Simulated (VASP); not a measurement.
Runs of VASP 6.6.1 on In2Au. It takes space group Fm-3m (No. 225, cubic). The conventional cell has a = 6.502 Å, b = 6.502 Å, c = 6.502 Å, α = 90.00°, β = 90.00°, γ = 90.00°. Au (site symmetry m-3m) has 8 In at 2.82 Å as nearest neighbours. Around In (site symmetry -43m) lie 4 Au at 2.82 Å. 

```csv
task,level,spin,cell,k mesh,cutoff (eV),gap on the mesh (eV),pressure (GPa),relaxed volume (Å³/atom)
relaxation of cell and atoms,BLYP,off,relaxed,7 × 7 × 7,600,none,0.0,(a)
relaxation of cell and atoms,revPBE,off,relaxed,7 × 7 × 7,600,none,0.0,(b)
band structure,RPBE,off,as given,7 × 7 × 7,520,-,8.3,-
band structure,LAK,off,as given,7 × 7 × 7,520,-,7.2,-
band structure,BLYP,off,as given,7 × 7 × 7,520,-,12.5,-
```

Alike in all rows: potentials or basis VASP PAW PBE potentials, release 64 (Au, In_d); smearing fermi-dirac 0.05 eV.

Q: Fill in the values left out.

A: (a) 27.84; (b) 25.85.

Caveats: the PAW data sets were made with another functional, which shifts forces and pressure a little; spin-orbit coupling is left out, which moves the levels of the heavy elements (some runs); the volume moved by over 15 % at a fixed basis, so the end points are rough (some runs); the volume moved by +22 % from the deposited cell, more than functionals usually miss (some runs); the volume moved by +13 % from the deposited cell, more than functionals usually miss (some runs).

A k mesh can miss the band edges, and the runs leave out spin-orbit coupling on Au, In.

A gap of «none» marks a metal or a gap under the smearing width.

Wall time of the runs with 3 atoms in the input: RPBE band structure, 1.7 min; revPBE cell relaxation, 2.3 min; BLYP band structure, 4.2 min; LAK band structure, 6.4 min; BLYP cell relaxation, 7 min. They ran on one MPI rank of Intel Xeon 6975P-C (Granite Rapids) or Intel Xeon Platinum 8488C (Sapphire Rapids). Launch command: `mpirun -np 1 vasp_std > vasp.out`. The times give a sense of scale, and aren't a controlled comparison. The hosts were shared with other jobs.
